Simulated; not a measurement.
## TiSi: the effect of functional

TiSi:

```
Ti Si
1.0
     3.77345    0.00000    0.00000
     0.00000    1.79457    2.12512
     0.00000   -1.79457    2.12512
Ti Si
1 1
Cartesian
  0.0000 0.0000 0.1906
  1.8867 0.0000 2.3660
```

The cell comes from a database or a generator and needn't be the stable form of this composition.

The cell isn't the ideal one: volume scaled by 0.98.

Alike in all runs:

| Property | Result |
| --- | --- |
| Program | unnamed code |
| Task | single point |
| Potentials or basis | built-in PAW |
| k mesh | 7 × 10 × 10 |
| Occupations | fermi-dirac, width 0.05 eV |
| Spin | no spin polarisation |

Problem. One run gave: pressure 0.9 GPa; largest force 0.05 eV/Å. Which functional did it use?
A. LDA
B. PBEsol
C. r2SCAN

Solution. C.

```tsv
functional	cutoff	pressure (GPa)	largest force (eV/Å)
LDA	420 eV (not typed: the program's choice for these potentials)	-5.4	0.04
PBEsol	420 eV (not typed: the program's choice for these potentials)	-1.7	0.05
r2SCAN	500 eV (not typed: the program's choice for these potentials)	0.9	0.05
```

Caveats: the PAW data sets come from PBE, with cores solved anew for the run's functional, which leaves a small shift of forces and pressure.

Runs at the PBE level aren't shown here.

Wall-clock times with 2 atoms in the input: LDA single point, 6.8 s; PBEsol single point, 7.1 s; r2SCAN single point, 13 s. They ran on 2 threads of Intel Xeon at 2.5 GHz (Skylake/Cascade Lake). Each time covers all that its run computed. The hosts were shared, and the program was a development build.
